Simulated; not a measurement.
# MgBr2: squeezing one contact

One table from this session's results is given with a row withheld; the runs are named, their logs left out.

The COD entry's cell or inner coordinates are ideal or old and differ from later refinements, so a difference from it is no clean test against experiment.

Program: an electronic-structure code. Level of theory: DFT LDA, with the methods named in each step. These are calculated values, not measurements.

## The system as given

The structure is trigonal, space group P-3m1 (No. 164). The conventional cell has a = 3.810 Å, b = 3.810 Å, c = 6.260 Å, α = 90.00°, β = 90.00°, γ = 120.00°. Mg (site symmetry -3m) has 6 Br at 2.70 Å as nearest neighbours. Around Br (site symmetry 3m) lie 3 Mg at 2.70 Å.

Coordinates:

```cif
data_structure
_symmetry_space_group_name_H-M 'P-3m1'
_symmetry_Int_Tables_number 164
_cell_length_a 3.8100
_cell_length_b 3.8100
_cell_length_c 6.2600
_cell_angle_alpha 90.000
_cell_angle_beta 90.000
_cell_angle_gamma 120.000
_cell_volume 78.70
loop_
_atom_site_label
_atom_site_type_symbol
_atom_site_symmetry_multiplicity
_atom_site_Wyckoff_symbol
_atom_site_fract_x
_atom_site_fract_y
_atom_site_fract_z
_atom_site_occupancy
Mg1 Mg 1 a 0.00000 0.00000 0.00000 1
Br1 Br 2 d 0.33333 0.66667 0.25000 1
```

The file gives the conventional cell by its symmetry; the runs use the cell typed in the input.

Atoms are numbered in the order of the input: Mg1, Br2, Br3.

The first run:

input.yaml reads:

```yaml
crystal:
  lattice:
    - [3.81, 0.0, 0.0]
    - [-1.905, 3.2995567884, 0.0]
    - [0.0, 0.0, 6.26]
  atoms:
    - { symbol: Mg, position: [0.0, 0.0, 0.0] }
    - { symbol: Br, position: [0.3333333333, 0.6666666667, 0.25] }
    - { symbol: Br, position: [0.6666666667, 0.3333333333, 0.75] }
kpoints:
  mp_grid: { grid: [7, 7, 4] }
scf:
  occupations: { method: fermi_dirac, width: 0.03 }
hamiltonian:
  xc: lda
  pseudopotentials: { kind: paw }
output:
  forces: true
  stress: true
  eigenvalues: true
  efg: { contact_densities: true }
  populations: true
```

Command:

```console
$ dft run input.yaml --threads 1 --pin off --max-ram 3072MiB --backend cpu --events-out ev --progress --plain --runs-dir out
```

Steps of the session up to this table: Shortest bond scaled by 1, PAW; Shortest bond scaled by 0.94, PAW; Shortest bond scaled by 0.88, PAW; Shortest bond scaled by 0.7, PAW; Shortest bond scaled by 0.58, PAW; Shortest bond scaled by 0.58, PAW (source dft).

One of the session's tables, all rows but one given; the rest of the session is left out.

| method | length (Å) | F from the given length (eV/cell) | force along the bond (eV/Å) | pressure (GPa) | gap on the k mesh (eV) | largest force (eV/Å) |
| --- | --- | --- | --- | --- | --- | --- |
| PAW | 1.566 | 10.545 | 40.784 | 40.63 | 2.35 | 40.956 |
| PAW | 1.890 | 2.750 | 12.372 | 12.90 | 2.93 | 12.594 |
| PAW | 2.376 | ? | ? | ? | ? | ? |
| PAW | 2.538 | 0.017 | 0.401 | -1.95 | 3.94 | 0.623 |
| PAW | 2.700 | 0.000 | -0.143 | -2.63 | 3.93 | 0.493 |
| PAW (source dft) | 1.566 | – | 40.838 | 40.66 | 2.35 | 41.011 |

Estimate the missing values for PAW, 2.376.

As computed: F from the given length (eV/cell): 0.154; force along the bond (eV/Å): 1.387; pressure (GPa): -0.58; gap on the k mesh (eV): 3.75; largest force (eV/Å): 1.643.

Run times: 6 timed runs behind this (inputs of 3 atoms) took 3 to 18 s of wall time each (median 9.4 s), on one thread of Arm Neoverse V2. The hosts were shared with other jobs. The program was a development build.
